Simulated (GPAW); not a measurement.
# GaSe (R3m) in GPAW: settings compared

Aim: see how the results for GaSe move with the level of theory and the settings. Levels: LDA, PBE. Tasks: single point.

All numbers are computed with GPAW 26.7.0; they aren't measurements. Logs are shortened: lines on timing, memory, paths and dates and some standing lists are left out, and cuts for length are marked. The log counts tension as positive stress, the text compression.

## Step 1: Starting point

Symmetry: R3m, No. 160, trigonal system. The conventional cell has a = 3.774 Å, b = 3.774 Å, c = 26.114 Å, α = 90.00°, β = 90.00°, γ = 120.00°. Se (site symmetry 3m) is surrounded by 3 Ga at 2.47 Å. Se (site symmetry 3m) is surrounded by 3 Ga at 2.47 Å. Ga (site symmetry 3m) has 1 Ga at 2.44 Å and 3 Se at 2.47 Å as nearest neighbours. Ga (site symmetry 3m) is surrounded by 1 Ga at 2.44 Å and 3 Se at 2.47 Å.

Measurements of this composition are mostly on another form, of space group No. 187.

## Step 2: Single point, LDA

run.py

```python
from ase import Atoms
from ase.dft.bandgap import bandgap
from ase.io import write
from ase.units import GPa
from gpaw import GPAW, PW

atoms = Atoms(['Se', 'Se', 'Ga', 'Ga'],
              cell=[[1.8870902652, 1.0895120726, 8.7046986292],
                    [-1.8870902652, 1.0895120726, 8.7046986292],
                    [0.0, -2.1790241452, 8.7046986292]],
              scaled_positions=[[0.57597467, 0.57597467, 0.57597467],
                                [0.75767237, 0.75767237, 0.75767237],
                                [0.95353952, 0.95353952, 0.95353952],
                                [0.04681344, 0.04681344, 0.04681344]],
              pbc=True)

calc = GPAW(mode=PW(450),
            xc='LDA',
            kpts={'size': (7, 7, 7), 'gamma': True},
            occupations={'name': 'fermi-dirac', 'width': 0.05},
            nbands=20,
            maxiter=120,
            txt='gpaw.txt')
atoms.calc = calc
energy = atoms.get_potential_energy()
forces = atoms.get_forces()
stress = atoms.get_stress()
calc.write('gs.gpw')
write('result.traj', atoms)
print(f'Energy: {energy:.6f} eV')
print('Forces (eV/A):')
print(forces.round(4))
print('Stress (GPa):', (stress / GPa).round(3))
print('Fermi level:', round(calc.get_fermi_level(), 4), 'eV')
print(f'Gap: {bandgap(calc)[0]:.4f} eV, direct: {bandgap(calc, direct=True)[0]:.4f} eV')
```

Potentials or basis: the program's PAW data sets (release 1.2.1) made for this functional, pw.

The run is started by

```
$ OMP_NUM_THREADS=1 python run.py
```

gpaw.txt:

```text
__  _  _
 | _ |_)|_||  |
 |__||  | ||/\| - 26.7.0

Input parameters:
  mode=PW(ecut=450.00000000000006),
  kpts=MonkhorstPack(size=(7, 7, 7), gamma=True),
  maxiter=120,
  nbands=20,
  occupations=Occupations(name='fermi-dirac', width=0.05),
  xc=XC(name='LDA')

Diagonalizing LCAO Hamiltonian
Converting LCAO to pw mode

       Ga

       Se

       Se

       Ga

Atoms  # Å, Bohr magnetons
|   | symbol |         x |        y |         z |    initial magnetic moments |
|---|--------|-----------|----------|-----------|-----------------------------|
| 0 |     Se |  0.000000 | 0.000000 | 15.041058 | ( 0.0000,  0.0000,  0.0000) |
| 1 |     Se | -0.000000 | 0.000000 | 19.785929 | ( 0.0000,  0.0000,  0.0000) |
| 2 |     Ga |  0.000000 | 0.000000 | 24.900822 | ( 0.0000,  0.0000,  0.0000) |
| 3 |     Ga | -0.000000 | 0.000000 |  1.222491 | ( 0.0000,  0.0000,  0.0000) |

Unit cell  # Å
| periodic |         x |         y |        z |  lengths |    angles |
|----------|-----------|-----------|----------|----------|-----------|
|      yes |  1.887090 |  1.089512 | 8.704699 | 8.973289 | 24.279965 |
|      yes | -1.887090 |  1.089512 | 8.704699 | 8.973289 | 24.279965 |
|      yes |  0.000000 | -2.179024 | 8.704699 | 8.973289 | 24.279965 |

Number of symmetries: 6
Symmetry operations  # r_c * U_cc + t_c -> r_c
|   | kind |            matrix            |
|---|------|------------------------------|
| 0 |  E   |  1, 0, 0,  0, 1, 0,  0, 0, 1 |
| 1 |  σ   |  1, 0, 0,  0, 0, 1,  0, 1, 0 |
| 2 |  σ   |  0, 1, 0,  1, 0, 0,  0, 0, 1 |
| 3 |  C3  |  0, 1, 0,  0, 0, 1,  1, 0, 0 |
| 4 |  C3  |  0, 0, 1,  1, 0, 0,  0, 1, 0 |
| 5 |  σ   |  0, 0, 1,  0, 1, 0,  1, 0, 0 |

BZ-sampling:
  Number of BZ points: 343
  Number of IBZ points: 44

  Monkhorst-Pack size: [7, 7, 7]
  Monkhorst-Pack shift: [0, 0, 0]

K-points  # in reciprocal-cell coordinates
|     |                                coordinates |     weight |
|-----|--------------------------------------------|------------|
|   0 | (  0.00000000,   0.00000000,   0.00000000) | 0.00291545 |
|   1 | (  0.14285714,   0.00000000,  -0.14285714) | 0.01749271 |
|   2 | (  0.14285714,   0.00000000,   0.00000000) | 0.01749271 |
|   3 | (  0.14285714,   0.14285714,  -0.14285714) | 0.01749271 |
|   4 | (  0.14285714,   0.14285714,   0.00000000) | 0.01749271 |
|   5 | (  0.14285714,   0.14285714,   0.14285714) | 0.00583090 |
|   6 | (  0.28571429,  -0.14285714,  -0.14285714) | 0.01749271 |
|   7 | (  0.28571429,   0.00000000,  -0.28571429) | 0.01749271 |
|   8 | (  0.28571429,   0.00000000,  -0.14285714) | 0.03498542 |
|   9 | (  0.28571429,   0.00000000,   0.00000000) | 0.01749271 |
| ... |                                            |            |
|  43 | (  0.42857143,   0.42857143,   0.42857143) | 0.00583090 |

Plane wave coefficients: 2361
Cutoff: 450.00000000000006 eV

Spin-components: 1 (collinear spins)
Bands:           20
Projectors:      20
Spin-degeneracy: 2
Datatype:        complex128

Parallelization:
  kpt:    1
  domain: 1
  band:   1

Density:
  Valence electrons: 18.0
  Components: 1
  Grid points: [45 45 45]
  Charge: 0.0  # |e|

Potential:
  Grid points: [45 45 45]

species:
  Se:
    name:    Selenium
    Z:       34.0
    valence: 6
    core:    28
    charge:  0.0  # [|e|]
    compensation charges:
      type: gauss
      rc: 0.27  # [Å]
      lmax: 2
    cutoffs:
      filter: 1.77  # [Å]
      core: 2.67  # [Å]
    projectors
    | kind |    occ | energy [eV] | rcut [Å] |
    |------|--------|-------------|----------|
    |   4s |  2.000 |     -17.472 |    0.847 |
    |   4p |  4.000 |      -6.656 |    1.005 |
    |    s |        |       9.739 |    0.847 |
    |    p |        |      20.555 |    1.005 |
    |    d |        |       0.000 |    0.847 |

    Using partial waves for Se as LCAO basis

  Ga:
    name:    Gallium
    Z:       31.0
    valence: 3
    core:    28
    charge:  0.0  # [|e|]
    compensation charges:
      type: gauss
      rc: 0.37  # [Å]
      lmax: 2
    cutoffs:
      filter: 2.06  # [Å]
      core: 4.17  # [Å]
    projectors
    | kind |    occ | energy [eV] | rcut [Å] |
    |------|--------|-------------|----------|
    |   4s |  2.000 |      -9.167 |    1.164 |
    |   4p |  1.000 |      -2.734 |    1.164 |
    |    s |        |      18.045 |    1.164 |
    |    p |        |      24.478 |    1.164 |
    |    d |        |       0.000 |    1.164 |

    Using partial waves for Ga as LCAO basis

Reference energy: -237650.459487  # eV

eigensolver:
  PPCG
  Converge bands: occupied
  niter=2

density mixing:
  MSR1-Mixer
  Pratt-step length: 0.05
  Maximum mixing coefficient: 0.75
  Old densities: 10
  SVD Regularization: 0.005
  Good broyden scale: 1.0
  Trust region scale: 1.0
  Backstep threshold: 4.0
  History deletion threshold: 6.0
  Fourier metric: weight=20.0, sigma=0.015

occupation numbers:
  Fermi-Dirac:
    width: 0.0500  # eV

poisson solver:
  ecut: 3600.0000000000005  # eV

xc functional:
  name: None

convergence criteria:
- Maximum [total energy] change in last 3 cyles: 0.0005 eV / valence electron
- Maximum integral of absolute [dens]ity change: 0.0001 electrons / valence electron
- Maximum integral of absolute [eigenst]ate change: 4e-08 eV^2 / valence electron
maximum number of iterations: 120

SCF iterations
|iter     | |      energy | eigst |  dens |
|---------|-|-------------|-------|-------|
|iter:   1| |  -17.829724 | -0.51 |       |
|iter:   2| |  -17.799817 | -2.39 | -0.99 |
|iter:   3| |  -17.663676 | -2.31 | -1.02 |
|iter:   4| |  -17.673082 | -2.43 | -1.49 |
|iter:   5| |  -17.610022 | -3.00 | -1.53 |
|iter:   6| |  -17.610009 | -4.65 | -2.34 |
|iter:   7| |  -17.610020c| -5.72 | -2.88 |
|iter:   8| |  -17.610021c| -6.54 | -3.64 |
|iter:   9| |  -17.610021c| -7.42c| -4.17c|

Converged in 9 steps
Energy contributions relative to reference atoms: (reference = -237650.459487)

Energy contributions:
  Kinetic:          40.219490
  Coulomb:         -36.740619
  Zero:             -0.019365
  External:          0.000000
  Xc:              -21.069527
  Entropy:          -0.000000
  Spinorbit:         0.000000
  ----------------------------
  Free energy:     -17.610021
  Extrapolated:    -17.610021

dipole moment: (0.000000, 0.000000, 20.470462)  # |e|*Ang

Fermi level: 3.739
Eigenvalues  # (at kpt = [0.000, 0.000, 0.000])
| band index |      eig [eV] | occ [0-2] |
|------------|---------------|-----------|
|          0 |       -10.706 |     2.000 |
|          1 |       -10.501 |     2.000 |
|          2 |        -3.442 |     2.000 |
|          3 |        -0.409 |     2.000 |
|          4 |         2.096 |     2.000 |
|          5 |         2.096 |     2.000 |
|          6 |         2.175 |     2.000 |
|          7 |         2.205 |     2.000 |
|          8 |         2.205 |     2.000 |
|          9 |         4.899 |     0.000 |
|         10 |         5.525 |     0.000 |
|         11 |         7.428 |     0.000 |
|         12 |         7.428 |     0.000 |
|         13 |         8.807 |     0.000 |
|         14 |         8.807 |     0.000 |
|         15 |         9.563 |     0.000 |
|         16 |         9.994 |     0.000 |
|        ... |               |           |
|         19 |        13.074 |     0.000 |

Gap: 1.230 eV
Transition (v -> c):
  (s=0, k=37, n=8, [0.43, 0.43, -0.43]) -> (s=0, k=43, n=9, [0.43, 0.43, 0.43])
Direct/indirect transitions are different
Direct gap: 1.245 eV
Transition at: (s=0, k=43, n=8, [0.43, 0.43, 0.43])

Forces  # eV/Ang
|       x |        y |        z |
|---------|----------|----------|
| 0.00000 |  0.00000 |  0.03089 |  # Se   0
| 0.00000 | -0.00000 | -0.02235 |  # Se   1
| 0.00000 |  0.00000 |  0.05392 |  # Ga   2
| 0.00000 | -0.00000 | -0.06185 |  # Ga   3

Stress tensor  # eV/Ang^3
|         x |        y |         z |
|-----------|----------|-----------|
|  0.012036 | 0.000000 | -0.000000 |
|  0.000000 | 0.012036 |  0.000000 |
| -0.000000 | 0.000000 |  0.008660 |

# Writing to gs.gpw (mode='')
```

Run time: 4.8 min. Hardware: 1 thread of Intel Xeon at 2.50GHz (Skylake/Cascade Lake), shared host; peak memory 0.28 GiB.

Results:

```yaml
Free_energy: -17.6100 eV
Pressure: -1.7 GPa
Largest_force: 0.062 eV/Å
Band_gap_on_the_k_mesh: 1.23 eV, indirect (least direct gap 1.25 eV)
```

Forces in eV/Å, atoms in the order of the input:
```
Se   0.000  0.000  0.031
Se   0.000  0.000 -0.022
Ga   0.000  0.000  0.054
Ga   0.000  0.000 -0.062
```

Levels at points of the mesh, in eV from the valence-band top:
```csv
k point,band 5,band 6,band 7,band 8,band 9,band 10,band 11,band 12,band 13,band 14
"(0.00, 0.00, 0.00)",-0.99,-0.99,-0.91,-0.88,-0.88,1.81,2.44,4.34,4.34,5.72
```

Caveat: the cutoff is short for stress and forces, so pressures can be off by a GPa or more; an odd mesh through Γ misses points on the zone boundary, where band edges often lie; the program warned that so skewed a cell can give wrong results.

## Step 3: Single point, PBE

run.py

```python
from ase.dft.bandgap import bandgap
from ase.io import read, write
from ase.units import GPa
from gpaw import GPAW, PW

atoms = read('GaSe.xyz')

calc = GPAW(mode=PW(500),
            xc='PBE',
            kpts={'size': (7, 7, 7), 'gamma': True},
            occupations={'name': 'fermi-dirac', 'width': 0.05},
            nbands=20,
            maxiter=120,
            txt='gpaw.txt')
atoms.calc = calc
energy = atoms.get_potential_energy()
forces = atoms.get_forces()
stress = atoms.get_stress()
calc.write('gs.gpw')
write('result.traj', atoms)
print(f'Energy: {energy:.6f} eV')
print('Forces (eV/A):')
print(forces.round(4))
print('Stress (GPa):', (stress / GPa).round(3))
print('Fermi level:', round(calc.get_fermi_level(), 4), 'eV')
print(f'Gap: {bandgap(calc)[0]:.4f} eV, direct: {bandgap(calc, direct=True)[0]:.4f} eV')
```

GaSe.xyz

```xyz
4
Lattice="1.8870902652 1.0895120726 8.7046986292 -1.8870902652 1.0895120726 8.7046986292 0.0000000000 -2.1790241452 8.7046986292" Properties=species:S:1:pos:R:3 pbc="T T T"
Se     0.0000000000      0.0000000000     15.0410577612
Se     0.0000000000      0.0000000000     19.7859289216
Ga     0.0000000000      0.0000000000     24.9008224579
Ga     0.0000000000      0.0000000000      1.2224906610
```

Potentials or basis: GPAW PAW data sets (gpaw-data 1.2.1), pw.

The run is started by

```
$ OMP_NUM_THREADS=1 python run.py
```

gpaw.txt:

```text
__  _  _
 | _ |_)|_||  |
 |__||  | ||/\| - 26.7.0

Input parameters:
  mode=PW(ecut=500.0),
  kpts=MonkhorstPack(size=(7, 7, 7), gamma=True),
  maxiter=120,
  nbands=20,
  occupations=Occupations(name='fermi-dirac', width=0.05),
  xc=XC(name='PBE')

Diagonalizing LCAO Hamiltonian
Converting LCAO to pw mode

       Ga

       Se

       Se

       Ga

Atoms  # Å, Bohr magnetons
|   | symbol |        x |        y |         z |    initial magnetic moments |
|---|--------|----------|----------|-----------|-----------------------------|
| 0 |     Se | 0.000000 | 0.000000 | 15.041058 | ( 0.0000,  0.0000,  0.0000) |
| 1 |     Se | 0.000000 | 0.000000 | 19.785929 | ( 0.0000,  0.0000,  0.0000) |
| 2 |     Ga | 0.000000 | 0.000000 | 24.900822 | ( 0.0000,  0.0000,  0.0000) |
| 3 |     Ga | 0.000000 | 0.000000 |  1.222491 | ( 0.0000,  0.0000,  0.0000) |

Unit cell  # Å
| periodic |         x |         y |        z |  lengths |    angles |
[... 163 lines left out ...]
  Kinetic:          42.427347
  Coulomb:         -38.287609
  Zero:             -0.009455
  External:          0.000000
  Xc:              -19.276329
  Entropy:          -0.000000
  Spinorbit:         0.000000
  ----------------------------
  Free energy:     -15.146045
  Extrapolated:    -15.146045

dipole moment: (-0.000000, 0.000000, 20.306530)  # |e|*Ang

Fermi level: 4.150
Eigenvalues  # (at kpt = [0.000, 0.000, 0.000])
| band index |      eig [eV] | occ [0-2] |
|------------|---------------|-----------|
|          0 |       -10.350 |     2.000 |
|          1 |       -10.146 |     2.000 |
|          2 |        -3.076 |     2.000 |
|          3 |        -0.057 |     2.000 |
|          4 |         2.394 |     2.000 |
|          5 |         2.394 |     2.000 |
[... 9 lines left out ...]
|         15 |        10.130 |     0.000 |
|         16 |        10.380 |     0.000 |
|        ... |               |           |
|         19 |        13.096 |     0.000 |

Gap: 1.454 eV
Transition (v -> c):
  (s=0, k=43, n=8, [0.43, 0.43, 0.43]) -> (s=0, k=43, n=9, [0.43, 0.43, 0.43])
No difference between direct/indirect transitions

Forces  # eV/Ang
|       x |        y |        z |
|---------|----------|----------|
| 0.00000 | -0.00000 | -0.38113 |  # Se   0
| 0.00000 | -0.00000 |  0.38919 |  # Se   1
| 0.00000 |  0.00000 |  0.11082 |  # Ga   2
| 0.00000 | -0.00000 | -0.11820 |  # Ga   3

Stress tensor  # eV/Ang^3
|         x |         y |         z |
|-----------|-----------|-----------|
| -0.015239 | -0.000000 |  0.000000 |
|  0.000000 | -0.015239 | -0.000000 |
|  0.000000 | -0.000000 | -0.015187 |

# Writing to gs.gpw (mode='')
```

Wall time 6.9 min (1 thread of Intel Xeon at 2.50GHz (Skylake/Cascade Lake), shared host); peak memory 0.33 GiB.

What came out:

| Property | Result |
| --- | --- |
| Free energy | -15.1460 eV |
| Pressure | 2.4 GPa |
| Largest force | 0.389 eV/Å |
| Band gap on the k mesh | 1.45 eV, direct |

Forces in eV/Å, atoms in the order of the input:
```
Se   0.000  0.000 -0.381
Se   0.000  0.000  0.389
Ga   0.000  0.000  0.111
Ga   0.000  0.000 -0.118
```

Caveat: the cutoff is short for stress and forces, so pressures can be off by a GPa or more; an odd mesh through Γ misses points on the zone boundary, where band edges often lie; the program warned that so skewed a cell can give wrong results. As with any semilocal functional, this PBE gap is likely too small.
